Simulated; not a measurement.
**BaPtSb (BaSbPt-type): zero-pressure volume and bulk modulus with r²SCAN + rVV10**

An exercise on one series of results from a longer session: the logs are not shown, and one member is left open.

Computed with an electronic-structure code (DFT r²SCAN + rVV10, scalar-relativistic, plane waves, PAW, unless a step's input says otherwise).

1 further run of the same task is left out (set aside as unsound or not needed). Runs told in other sessions of the task aren't counted.

### The system as given

The structure is hexagonal, space group P-6m2 (No. 187). The conventional cell has a = 4.633 Å, b = 4.633 Å, c = 4.848 Å, α = 90.00°, β = 90.00°, γ = 120.00°. Ba (site symmetry -6m2) is surrounded by 6 Pt at 3.61 Å and 6 Sb at 3.61 Å. Pt (site symmetry -6m2) has 3 Sb at 2.67 Å in its first shell of neighbours. Around Sb (site symmetry -6m2) lie 3 Pt at 2.67 Å.

Structure file:

```cif
data_structure
_symmetry_space_group_name_H-M 'P-6m2'
_symmetry_Int_Tables_number 187
_cell_length_a 4.6327
_cell_length_b 4.6327
_cell_length_c 4.8481
_cell_angle_alpha 90.000
_cell_angle_beta 90.000
_cell_angle_gamma 120.000
_cell_volume 90.11
loop_
_atom_site_label
_atom_site_type_symbol
_atom_site_symmetry_multiplicity
_atom_site_Wyckoff_symbol
_atom_site_fract_x
_atom_site_fract_y
_atom_site_fract_z
_atom_site_occupancy
Ba1 Ba 1 a 0.00000 0.00000 0.00000 1
Pt1 Pt 1 d 0.33333 0.66667 0.50000 1
Sb1 Sb 1 f 0.66667 0.33333 0.50000 1
```

This cell comes from an earlier session at PBE: 30.036 Å³/atom at 0.13 GPa, on a 6×6×6 mesh, metallic.

The first run:

The input, input.yaml:

```yaml
crystal:
  lattice:
    - [4.6327019102, 0.0, 0.0]
    - [-2.3163509551, 4.0120375424, 0.0]
    - [0.0, 0.0, 4.848090889]
  atoms:
    - { symbol: Ba, position: [0.0, 0.0, 0.0] }
    - { symbol: Pt, position: [0.3333333333, 0.6666666667, 0.5] }
    - { symbol: Sb, position: [0.6666666667, 0.3333333333, 0.5] }
basis:
  ecutwfc: 500
  ecutrho_ratio: 4
kpoints:
  mp_grid: { grid: [6, 6, 6] }
hamiltonian:
  xc: r2scan
  dispersion: rvv10
scf:
  occupations: { method: gaussian, width: 0.05 }
output:
  forces: true
  stress: true
  eigenvalues: true
relax:
  f_tol: 0.02
  max_steps: 40
  cell: { stress_tol: 0.2, fix: [volume] }
```

Command:

```bash
$ dft run input.yaml --threads 4 --pin off --max-ram 8192MiB --backend cpu --events-out ev --progress --plain --runs-dir out
```

Among the steps run: At the given cell; Stepping to 29.711 Å³/atom; Stepping to 29.222 Å³/atom; Volume × 0.98 of the new zero; Volume × 1.02 of the new zero; Volume × 0.96 of the new zero; Volume × 1.04 of the new zero.

One of the session's tables, all rows but one given; the rest of the session is left out.

It belongs to the step «Energy and pressure against volume». 

| volume (Å³/atom) | energy (meV/atom) | pressure (GPa) |
| --- | --- | --- |
| 28.053 | 8.08 | 2.46 |
| 28.637 | ? | ? |
| 29.222 | 0.00 | -0.07 |
| 29.806 | 2.38 | -1.21 |
| 30.391 | 8.48 | -2.21 |

Q: Estimate the row for volume (Å³/atom) = 28.637 from the others.

Worked estimate for «energy (meV/atom)». A straight line through the neighbours (28.053, 8.08) and (29.222, 0.00) gives 8.08 + (0.00 − 8.08) × (28.637 − 28.053) / (29.222 − 28.053) = 4.04; a parabola fitted to 3 rows on both sides gives 1.90.

As computed: energy (meV/atom): 1.74; pressure (GPa): 1.13. In «energy (meV/atom)» the line misses by +2.30 and the parabola by +0.16.

Cost: 8 of the runs behind this (inputs of 3 atoms) took 9.8 to 20 s of wall time each (median 19 s), on 4 threads of Arm Neoverse V1. Among them: PBE fixed-volume relaxation, 9.8 s. The hosts were shared, and the program was a development build.
